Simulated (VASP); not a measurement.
A run of VASP 6.6.1:

File INCAR:

```
SYSTEM = CuCl
ALGO = Normal
EDIFF = 1E-7
EDIFFG = -0.005
ENCUT = 600
GGA = PE
IBRION = 2
ISIF = 3
ISMEAR = 0
IVDW = 12
LASPH = .TRUE.
LCHARG = .FALSE.
LREAL = .FALSE.
LWAVE = .FALSE.
NELM = 60
NSW = 90
PREC = Accurate
SIGMA = 0.02
```

File KPOINTS:

```
k-points
0
G
  12 12 12
  0 0 0
```

The input POSCAR:

```
CuCl
1.0
    1.9171589900      1.1068722600      3.0685595100
   -1.9171589900      1.1068722600      3.0685595100
    0.0000000000     -2.2137445200      3.0685595100
Cu Cl
1 1
Direct
    0.9872940000      0.9872940000      0.9872940000
    0.2457060000      0.2457060000      0.2457060000
```

Potentials or basis: VASP PAW PBE potentials, release 64 (Cu, Cl).

Command:

```sh
$ cat potpaw_PBE.64/Cu/POTCAR potpaw_PBE.64/Cl/POTCAR > POTCAR
$ mpirun -np 1 vasp_std > vasp.out
```

Hardware: 1 thread of Intel(R) Xeon(R) 6975P-C (Granite Rapids), with other jobs on the host.

Estimate the wall time of this run.

Wall time 6.5 min on 1 thread of Intel(R) Xeon(R) 6975P-C (Granite Rapids), on a shared host, peak memory 0.28 GiB. Counts: scf iterations 115, k points 189, ion steps 14.
